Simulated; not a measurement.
Elastic constants of TiS (P-6m2), step by step

```
Ti S
1.0
     3.22056    0.00000    0.00000
    -1.61028    2.78908    0.00000
     0.00000    0.00000    3.18540
Ti S
1 1
Direct
  0.66667 0.33333 0.00000
  0.00000 0.00000 0.50000
```

Computed, not measured; unless marked otherwise by PBEsol, all-electron LAPW, scalar-relativistic. k mesh 16×16×14, Fermi-Dirac smearing of 0.050 eV, basis error target 1 meV/atom. The cell was relaxed by PAW under this functional. The structure is one entry of a database and needn't be the stable phase.

The cell is hexagonal and carries a residual pressure of 0.01 GPa at this level. Each strain component that symmetry leaves independent is applied at ±0.005, the ions relax wherever a strain frees them, and the stress (tension positive, GPa) is read. Shears are engineering strains, γ = 2ε.

```csv
strain,size,σxx,σyy,σzz,σyz,σxz,σxy
xx,-0.005,-1.2864,-0.4531,-0.5252,0.0000,0.0000,0.0000
xx,+0.005,1.2214,0.4202,0.4805,0.0000,0.0000,0.0000
zz,-0.005,-0.5234,-0.5234,-1.8175,0.0000,0.0000,0.0000
zz,+0.005,0.4822,0.4822,1.7319,0.0000,0.0000,0.0000
yz,-0.005,-0.0161,-0.0195,-0.0234,-0.7997,0.0000,0.0000
yz,+0.005,-0.0161,-0.0196,-0.0234,0.7997,0.0000,0.0000
```

A central difference gives one constant, for example C11 ≈ (1.2214 − (-1.2864))/(0.01) = 250.8 GPa; the program then imposes the crystal's symmetry on the whole matrix.

Task: What are the independent elastic constants?

Result: C11 = 250.8, C12 = 87.3, C13 = 100.6, C33 = 354.9, C44 = 159.9 GPa.

Task: Is the crystal stable against homogeneous strain?

Result: The least eigenvalue of the 6×6 matrix is 81.7 GPa, so yes.

Task: What moduli does a random aggregate of grains have?

Result: Voigt and Reuss bounds: B from 154.5 to 159.3 and G from 107.4 to 118.2 GPa; their means are B = 156.9 and G = 112.8 GPa. Then E = 9BG/(3B + G) = 273.0 GPa, ν = (3B − 2G)/(6B + 2G) = 0.210 and B/G = 1.39, on the brittle side of Pugh's 1.75 (a rule of thumb).

Task: With the density of 4.639 g/cm³, how fast does sound travel, and what Debye temperature follows?

Result: 

```csv
direction,slow (m/s),middle (m/s),fast (m/s)
x,4197,5872,7353
y,4197,5872,7353
z,5872,5872,8748
```

The mean of v⁻³ over directions and branches gives v_m = 5388 m/s and θ_D = (ħ/k_B) v_m (6π²n)^(1/3) = 661 K, n being atoms per volume. Young's modulus spans 207 to 335 GPa over directions, and the universal anisotropy index is 0.53.

Task: How far do the constants move if PAW replaces LAPW in the same cell?

Result: 

```tsv
constant	LAPW (GPa)	PAW (GPa)	difference
C11	250.8	250.6	-0.2
C12	87.3	87.3	0.0
C13	100.6	100.5	-0.1
C33	354.9	354.7	-0.2
C44	159.9	159.9	0.0
```

Task: How do the constants change if the ions are clamped to the homogeneous strain?

Result: Clamped values, with the change against relaxed ions: C11 = 264.6 (+13.9), C12 = 73.5 (-13.9), C13 = 100.6 (+0.0), C33 = 354.9 (+0.0), C44 = 159.9 (+0.0) GPa.

Known limits: responses of metals move with mesh and smearing; the frozen-core PAW files of the compared runs were fitted under PBE, their cores solved anew for this functional.

Timing: 3 timed runs behind this (PBEsol elastic-constant; inputs of 2 atoms) needed 4.7 to 20 min of wall time each, on one thread of Intel Xeon Platinum 8488C (Sapphire Rapids). Launch command: `dft run input.yaml --threads 1 --pin off --max-ram 2048MiB --backend cpu --events-out ev --progress --plain --runs-dir out`. The hosts were shared, and the program was a development build.
